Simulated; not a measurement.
NbTe2:

```xyz
3
Lattice="3.7205 0.0000 0.0000 -1.8602 3.2220 0.0000 0.0000 0.0000 7.1483" Properties=species:S:1:pos:R:3 pbc="T T T"
Te    0.0000    2.1480    1.8183
Te    1.8602    1.0740    5.3300
Nb    0.0000    0.0000    0.0000
```

Measurements of this composition are mostly on another form, of space group No. 12.

Base run:

```yaml
Program: an electronic-structure code
Functional: PBEsol
Potentials_or_basis: all-electron LAPW, scalar-relativistic
Cutoff: 218 eV (chosen from the basis error)
Basis_error_allowed: 0.002 eV/atom
k_mesh: 8 × 8 × 4
Occupations: fermi-dirac, width 0.05 eV
Spin: no spin polarisation
```

Its results: pressure -3.5 GPa; largest force 0.131 eV/Å.

Q: The run is repeated on the same cell with these changes: functional from PBEsol to r2SCAN. What comes out?

A: Pressure -0.6 GPa; largest force 0.081 eV/Å.

Caveats: this functional lacks dispersion, which binds the layers, so the pressure and a relaxed spacing across them are unreliable (some runs).

Wall time of the runs with 3 atoms in the input: PBEsol band structure, 15 s; r2SCAN band structure, 19 s. They ran on 2 threads of Arm Neoverse V2. The times give a sense of scale, and aren't a controlled comparison. The hosts were shared, and the program was a development build.
